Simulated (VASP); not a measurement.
**SiRu: single point with LDA**

Crystal: SiRu.

```
Si Ru
1.0
     2.89296    0.00000    0.00000
     0.00000    2.89296    0.00000
     0.00000    0.00000    2.89296
Si Ru
1 1
Direct
  0.50000 0.50000 0.50000
  0.00000 0.00000 0.00000
```

The cell comes from a database or a generator and needn't be the stable form of this composition.

```
Program             : VASP 6.6.1
Task                : single point
Functional          : LDA
Potentials or basis : VASP PAW LDA potentials, release 64 (Si, Ru_pv)
Cutoff              : 520 eV
k mesh              : 14 × 14 × 14
Occupations         : gaussian, width 0.1 eV
Spin                : no spin polarisation
```

- Pressure: 0.7 GPa
- Band gap on the k mesh: none (metal or under the smearing width)

Levels at points of the mesh, in eV from the Fermi level:
```tsv
k point	band 7	band 8	band 9	band 10	band 11	band 12
(0.00, 0.00, 0.00)	-1.01	-1.01	-1.01	2.57	2.57	2.57
(0.50, 0.00, 0.00)	-3.53	-3.53	-0.65	1.13	5.31	8.99
(0.50, 0.50, 0.00)	-4.39	-2.66	-2.66	0.62	3.40	4.48
(0.50, 0.50, 0.50)	-3.27	0.73	0.73	2.74	2.74	2.74
```

Run time: 13 s on 1 thread of Intel(R) Xeon(R) 6975P-C (Granite Rapids), with other jobs on the host, peak memory 0.16 GiB.
